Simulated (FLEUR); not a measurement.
The system is TaSe2.

```xyz
3
Lattice="3.4624 0.0459 0.0165 -1.6915 2.9971 0.0235 0.0310 0.0688 6.7354" Properties=species:S:1:pos:R:3 pbc="T T T"
Ta    0.0000    0.0000    0.0000
Se    0.0341    2.0303    1.6821
Se    1.7678    1.0815    5.0932
```

The cell is a database's computed one.

The cell isn't the ideal one: cell strained at random at fixed volume.

```yaml
Program: FLEUR MaX-R8.1 (later development tree)
Task: relaxation of the atoms
Functional: Wu-Cohen GGA
Potentials_or_basis: all-electron
Basis: FLAPW
Kmax: 4.11 1/bohr
k_mesh: 5 × 5 × 2
Occupations: fermi-dirac, width 0.05 eV
Spin: no spin polarisation
```

At the start: volume 23.47 Å³/atom.

**Question.** Where does the relaxation end?

**Answer.** Over 5 steps the energy falls by 4.5 meV/atom; space group P-1 (No. 2, to 0.05 Å).

Step by step:
```
step  energy change (eV)  largest force (eV/Å)
   1              0.0000                0.3153
   2             -0.0020                0.2906
   3             -0.0134                0.0310
   4             -0.0136                0.0023
   5             -0.0136                0.0001
```

Final structure:
```
Ta Se
1.0
     3.46242    0.04588    0.01649
    -1.69147    2.99708    0.02346
     0.03100    0.06885    6.73543
Ta Se
1 2
Direct
  0.00000 0.00000 0.00000
  0.32827 0.65371 0.24415
  0.67173 0.34629 0.75585
```

Caveat: the k mesh is coarse (spacing up to 0.47 Å⁻¹), so the values aren't converged.

The WC relaxation behind this (3 atoms in its input) needed 11 min (wall time) on one thread of Arm Neoverse V1. Command: `inpgen -f crystal.txt -profile fastHighL; fleur_MPI (run 5 times, once a step)`. The host was shared, so the time is rough.
